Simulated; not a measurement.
Input and command of a calculation (plane waves; scalar-relativistic PAW potentials unless the input names others):

```yaml
crystal:
  lattice:
    - [2.31995905, 0.0, 0.0]
    - [0.0, 2.31995905, 0.0]
    - [0.0, 0.0, 3.74943077]
  atoms:
    - { symbol: In, position: [0.0, 0.0, 0.0] }
    - { symbol: Sb, position: [0.0, 0.0, 0.5] }
basis:
  ecutwfc: 420
kpoints:
  mp_grid: { grid: [18, 18, 10] }
hamiltonian:
  xc: pbe
scf:
  occupations: { method: gaussian, width: 0.15 }
  max_iter: 60
output:
  forces: true
  eigenvalues: true
  stress: true
```

```bash
dft run input.yaml --threads 1 --pin off --max-ram 2560MiB --backend cpu --events-out ev --progress --plain --runs-dir out
```

Abridged log:
```
Basis set: ecut = 420 eV, 401 PW (Γ), exchange–correlation on 32×32×54 points (8 copies of the dense FFT grid, shifted against one another)
Bands: 18, of which v1, the nominal top of the filled ones, is band 14 counted from 1 (13 counted from 0)
Symmetry: 16 space group operations
k-points: 330 of 3240
SCF iter   1: F=—  HF=-12048.318990 eV  |F-HF|=—  |Δ(HF+E_count)|=         —  Δρ=3.03e-2  dr2=1.44e-1  ethr=1.77e-3  ⟨swp⟩=8.6  Hψ=35674  notcnv=0  defer=2
SCF iter   2: F=—  HF=-12048.286683 eV  |F-HF|=—  |Δ(HF+E_count)|=   3.23e-2  Δρ=1.83e-2  dr2=5.61e-2  ethr=5.16e-4  ⟨swp⟩=1.6  Hψ=8867  notcnv=0  defer=2
SCF iter   3: F=—  HF=-12048.266387 eV  |F-HF|=—  |Δ(HF+E_count)|=   2.03e-2  Δρ=1.40e-3  dr2=4.69e-4  ethr=2.00e-4  ⟨swp⟩=3.1  Hψ=11731  notcnv=0  defer=5
SCF iter   4: F=—  HF=-12048.266485 eV  |F-HF|=—  |Δ(HF+E_count)|=   9.82e-5  Δρ=5.57e-4  dr2=1.31e-4  ethr=1.67e-6  ⟨swp⟩=3.9  Hψ=11582  notcnv=0  defer=3
SCF iter   5: F=—  HF=-12048.266459 eV  |F-HF|=—  |Δ(HF+E_count)|=   2.64e-5  Δρ=2.73e-4  dr2=1.12e-5  ethr=4.68e-7  ⟨swp⟩=2.3  Hψ=9077  notcnv=0  defer=4
SCF iter   6: F=—  HF=-12048.266472 eV  |F-HF|=—  |Δ(HF+E_count)|=   1.35e-5  Δρ=7.91e-5  dr2=7.99e-7  ethr=3.99e-8  ⟨swp⟩=2.5  Hψ=9315  notcnv=0  defer=15
SCF iter   7: F=-12048.266472 eV  HF=-12048.266472 eV  |F-HF|=1.71e-8  |Δ(HF+E_count)|=   1.17e-7  Δρ=1.36e-5  dr2=2.29e-8  ethr=3.57e-10  ⟨swp⟩=15.1  Hψ=41455  notcnv=0
SCF 1 converged in 7 iterations: F = -12048.266472 eV  dr2 = 2.29e-8
SCF converged after 7 iterations
Free energy (F): -12048.266472 eV
Harris-Foulkes:  -12048.266472 eV  (|F-HF|=1.71e-8)
Internal energy: -12048.261853 eV  (E = F + TS)
E sigma→0 (E₀):  -12048.264163 eV
Entropy (-TS):   -0.004620 eV (-2.310 meV/atom)
Fermi energy:    36.133508 eV
--- Forces (eV/Å), atoms counted from 1 ---
  atom   1  In     0.00000000     0.00000000     0.00000000
  atom   2  Sb     0.00000000     0.00000000     0.00000000
--- Stress (GPa, compression-positive) ---
      441.444944       0.000000       0.000000
        0.000000     441.444944       0.000000
        0.000000       0.000000    1244.803288
  P = ⅓ Tr σ = 709.2311 GPa (7092.311 kbar)
```

Problem. The run was meant for a cell not far from equilibrium. Find the fault.

Solution. The fault is a lattice far too small (lattice vectors times 0.700). Setting it back cures it. The run converged all the same, with an energy at zero smearing 16.6 eV/atom above the reference's, pressure 709.23 GPa, largest force 0.000 eV/Å, no gap on the mesh, so convergence alone doesn't show that an input is right. A reference run of the cell with lattice vectors 3.3142 0.0000 0.0000; 0.0000 3.3142 0.0000; 0.0000 0.0000 5.3563 Å and the atoms in their places converged with pressure 5.77 GPa, largest force 0.000 eV/Å, no gap on the mesh.

Time: 19 s on 1 thread of AMD EPYC (Zen 3) (shared host), peak memory 0.41 GiB.